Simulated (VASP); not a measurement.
Crystal: HgS.

```xyz
6
Lattice="4.1450 0.0000 0.0000 -2.0725 3.5897 0.0000 0.0000 0.0000 9.4960" Properties=species:S:1:pos:R:3 pbc="T T T"
Hg    0.5807    1.0058    0.0000
Hg   -1.4918    2.5838    3.1653
Hg    2.9836    0.0000    6.3307
S     1.0593    1.8347    4.7480
S    -1.0132    1.7550    7.9133
S     2.0265    0.0000    1.5827
```

Measurements of this composition are mostly on another form, of space group No. 152.

Base run:

| Quantity | Value |
| --- | --- |
| Program | VASP 6.6.1 |
| Functional | PBEsol |
| Potentials or basis | VASP PAW PBE potentials, release 64 (Hg, S) |
| Cutoff | 520 eV |
| k mesh | 8 × 8 × 4 |
| Occupations | gaussian, width 0.02 eV |
| Spin | no spin polarisation |

Its results: band gap on the k mesh 1.37 eV, indirect (least direct gap 1.40 eV).

The run is repeated on the same cell with these changes: functional from PBEsol to LDA; potentials or basis from VASP PAW PBE potentials, release 64 (Hg, S) to VASP PAW LDA potentials, release 64 (Hg, S). What comes out?

Band gap on the k mesh 1.31 eV, indirect (least direct gap 1.34 eV).

Caveats: spin-orbit coupling is left out, which moves the levels of the heavy elements.

Wall time of the runs with 6 atoms in the input: LDA band structure, 2.6 min; PBEsol band structure, 3.2 min. They ran on 2 MPI ranks of Intel Xeon Platinum 8488C (Sapphire Rapids). Launch command: `mpirun -np 2 vasp_std > vasp.out`. Each time covers all that its run computed. The hosts were shared with other jobs.
